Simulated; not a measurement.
A plane-wave DFT run (scalar-relativistic PAW potentials unless the input names others): input and command.

```yaml
crystal:
  lattice:
    - [0.0, 2.8364608842, 2.8364608842]
    - [2.8364608842, 0.0, 2.8364608842]
    - [2.8364608842, 2.8364608842, 0.0]
  atoms:
    - { symbol: Ti, position: [0.25, 0.25, 0.25] }
    - { symbol: Ti, position: [0.0, 0.0, 0.0] }
basis:
  ecutwfc: 420
  ecutrho_ratio: 2
kpoints:
  mp_grid: { grid: [12, 12, 12] }
hamiltonian:
  xc: pbe
scf:
  occupations: { method: gaussian, width: 0.1 }
  max_iter: 80
output:
  forces: true
  eigenvalues: true
  stress: true
```

```bash
dft run input.yaml --threads 1 --pin off --max-ram 2560MiB --backend cpu --events-out ev --progress --plain --runs-dir out
```

Abridged log:
```
Warning: basis.ecutrho_ratio = 2 (ecutrho = 840 eV) is below the records' recommended 1680 eV
Basis set: ecut = 420 eV, 893 PW (Γ), exchange–correlation on 48×48×48 points (8 copies of the dense FFT grid, shifted against one another)
Bands: 16, of which v1, the nominal top of the filled ones, is band 12 counted from 1 (11 counted from 0)
Symmetry: 48 space group operations
k-points: 72 of 1728
SCF iter   1: F=—  HF=-4994.636371 eV  |F-HF|=—  |Δ(HF+E_count)|=         —  Δρ=8.06e-3  dr2=1.58e-2  ethr=1.77e-3  ⟨swp⟩=4.0  Hψ=4682  notcnv=0
SCF iter   2: F=—  HF=-4994.637411 eV  |F-HF|=—  |Δ(HF+E_count)|=   1.04e-3  Δρ=4.51e-3  dr2=5.10e-3  ethr=6.60e-5  ⟨swp⟩=1.0  Hψ=1729  notcnv=0
SCF iter   3: F=—  HF=-4994.638370 eV  |F-HF|=—  |Δ(HF+E_count)|=   9.59e-4  Δρ=6.98e-4  dr2=2.14e-4  ethr=2.12e-5  ⟨swp⟩=2.0  Hψ=1397  notcnv=0
SCF iter   4: F=—  HF=-4994.638383 eV  |F-HF|=—  |Δ(HF+E_count)|=   1.27e-5  Δρ=1.26e-4  dr2=8.23e-6  ethr=8.90e-7  ⟨swp⟩=2.1  Hψ=1406  notcnv=0
SCF iter   5: F=—  HF=-4994.638377 eV  |F-HF|=—  |Δ(HF+E_count)|=   6.16e-6  Δρ=3.96e-5  dr2=1.09e-6  ethr=3.43e-8  ⟨swp⟩=1.0  Hψ=1152  notcnv=0
SCF iter   6: F=-4994.638377 eV  HF=-4994.638377 eV  |F-HF|=5.99e-9  |Δ(HF+E_count)|=   1.57e-7  Δρ=6.50e-6  dr2=1.78e-8  ethr=4.17e-10  ⟨swp⟩=2.4  Hψ=3827  notcnv=0
SCF 1 converged in 6 iterations: F = -4994.638377 eV  dr2 = 1.78e-8
SCF converged after 6 iterations
Free energy (F): -4994.638377 eV
Harris-Foulkes:  -4994.638377 eV  (|F-HF|=5.99e-9)
Internal energy: -4994.601095 eV  (E = F + TS)
E sigma→0 (E₀):  -4994.619736 eV
Entropy (-TS):   -0.037282 eV (-18.641 meV/atom)
Fermi energy:    9.231808 eV
--- Forces (eV/Å), atoms counted from 1 ---
  atom   1  Ti     0.00000000     0.00000000     0.00000000
  atom   2  Ti     0.00000000     0.00000000     0.00000000
--- Stress (GPa, compression-positive) ---
        0.040763       0.000000       0.000000
        0.000000       0.040763       0.000000
        0.000000       0.000000       0.040763
  P = ⅓ Tr σ = 0.0408 GPa (0.408 kbar)
settings of this run that can trade accuracy for cost: basis.ecutrho_ratio < 4. Do not mix this run's numbers with those of runs without the same settings; the input reference describes each key
```

One setting here is unusual or wrong in general: a density cutoff too low for products of the waves, which reach up to 4 times the waves' cutoff (basis.ecutrho_ratio: not typed → 2). For this cell it did little harm to the result: the run converged in 6 SCF iterations with an energy at zero smearing 0.33 meV/atom below the reference's, pressure 0.04 GPa, largest force 0.000 eV/Å, no gap on the mesh. A reference run on usual settings, whose relaxation ended at this geometry, converged, and the end of its own relaxation has pressure 0.03 GPa, largest force 0.000 eV/Å, no gap on the mesh.

The run took 3.8 s on 1 thread of Arm Neoverse V1, with other jobs on the host, peak memory 0.32 GiB.